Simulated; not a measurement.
Input and command of a calculation (plane waves; scalar-relativistic PAW potentials unless the input names others):

```yaml
crystal:
  lattice:
    - [0.0, 1.9111888727, 1.9111888727]
    - [1.9111888727, 0.0, 1.9111888727]
    - [1.9111888727, 1.9111888727, 0.0]
  atoms:
    - { symbol: Ir, position: [0.0, 0.0, 0.0] }
basis:
  ecutwfc: 420
kpoints:
  mp_grid: { grid: [20, 20, 20] }
hamiltonian:
  xc: pbe
scf:
  occupations: { method: fermi_dirac, width: 0.15 }
  max_iter: 75
output:
  forces: true
  eigenvalues: true
  stress: true
total_charge: 6
```

```bash
dft run input.yaml --threads 1 --pin off --max-ram 3072MiB --backend cpu --events-out ev --progress --plain --runs-dir out
```

Abridged log:
```
Basis set: ecut = 420 eV, 283 PW (Γ), exchange–correlation on 40×40×40 points (8 copies of the dense FFT grid, shifted against one another)
Bands: 10, of which v1, the nominal top of the filled ones, is band 6 counted from 1 (5 counted from 0)
Symmetry: 48 space group operations
k-points: 256 of 8000
SCF iter   1: F=—  HF=-12101.625061 eV  |F-HF|=—  |Δ(HF+E_count)|=         —  Δρ=7.26e-1  dr2=5.47e1  ethr=1.77e-3  ⟨swp⟩=5.1  Hψ=17795  notcnv=0
SCF iter   2: F=—  HF=-12074.307388 eV  |F-HF|=—  |Δ(HF+E_count)|=    2.73e1  Δρ=1.89e-1  dr2=4.20e0  ethr=1.77e-3  ⟨swp⟩=4.0  Hψ=10041  notcnv=0
SCF iter   3: F=—  HF=-12073.102426 eV  |F-HF|=—  |Δ(HF+E_count)|=    1.20e0  Δρ=2.32e-2  dr2=3.51e-2  ethr=1.77e-3  ⟨swp⟩=3.2  Hψ=6717  notcnv=0
SCF iter   4: F=—  HF=-12073.203795 eV  |F-HF|=—  |Δ(HF+E_count)|=   1.01e-1  Δρ=9.29e-3  dr2=1.00e-2  ethr=3.19e-4  ⟨swp⟩=2.0  Hψ=5005  notcnv=0
SCF iter   5: F=—  HF=-12073.202254 eV  |F-HF|=—  |Δ(HF+E_count)|=   1.54e-3  Δρ=3.02e-3  dr2=1.10e-3  ethr=9.10e-5  ⟨swp⟩=2.4  Hψ=3602  notcnv=0
SCF iter   6: F=—  HF=-12073.202009 eV  |F-HF|=—  |Δ(HF+E_count)|=   2.45e-4  Δρ=1.82e-4  dr2=3.80e-6  ethr=9.96e-6  ⟨swp⟩=3.0  Hψ=3943  notcnv=0
SCF iter   7: F=—  HF=-12073.202003 eV  |F-HF|=—  |Δ(HF+E_count)|=   5.60e-6  Δρ=6.39e-6  dr2=1.25e-9  ethr=9.09e-10  ⟨swp⟩=4.8  Hψ=16799  notcnv=0
SCF iter   8: F=-12073.202003 eV  HF=-12073.202003 eV  |F-HF|=1.09e-11  |Δ(HF+E_count)|=  4.27e-10  Δρ=8.66e-7  dr2=4.28e-11  ethr=1.14e-11  ⟨swp⟩=1.6  Hψ=7761  notcnv=0
SCF 1 converged in 8 iterations: F = -12073.202003 eV  dr2 = 4.28e-11
SCF converged after 8 iterations
Free energy (F): -12073.202003 eV
Harris-Foulkes:  -12073.202003 eV  (|F-HF|=1.09e-11)
Internal energy: -12073.035646 eV  (E = F + TS)
E sigma→0 (E₀):  -12073.118825 eV
Entropy (-TS):   -0.166357 eV (-166.357 meV/atom)
Fermi energy:    20.651937 eV
--- Forces (eV/Å), atoms counted from 1 ---
  atom   1  Ir     0.00000000     0.00000000     0.00000000
--- Stress (GPa, compression-positive) ---
      207.613955       0.000000       0.000000
        0.000000     207.613955       0.000000
        0.000000       0.000000     207.613955
  P = ⅓ Tr σ = 207.6140 GPa (2076.140 kbar)
```

Task: What should be changed?

Result: The fault is a net charge on a solid that should be neutral, 6 electrons a cell too few, offset by a uniform background, so that energy and pressure hang on that convention (total_charge: not typed → 6, the first being the value of the sound run). Setting it back cures it. The run converged all the same, with a total energy on another zero, pressure 207.61 GPa (with the neutralising background of the charged cell), largest force 0.000 eV/Å, no gap on the mesh, so convergence alone doesn't show that an input is right. A reference run on usual settings, whose relaxation ended at this geometry, converged, and the end of its own relaxation has pressure 15.00 GPa, largest force 0.000 eV/Å, no gap on the mesh (its cell was held, or driven to that pressure on purpose).

It took 2.5 s on 1 thread of Intel(R) Xeon(R) 6975P-C (Granite Rapids) (shared host), peak memory 0.37 GiB.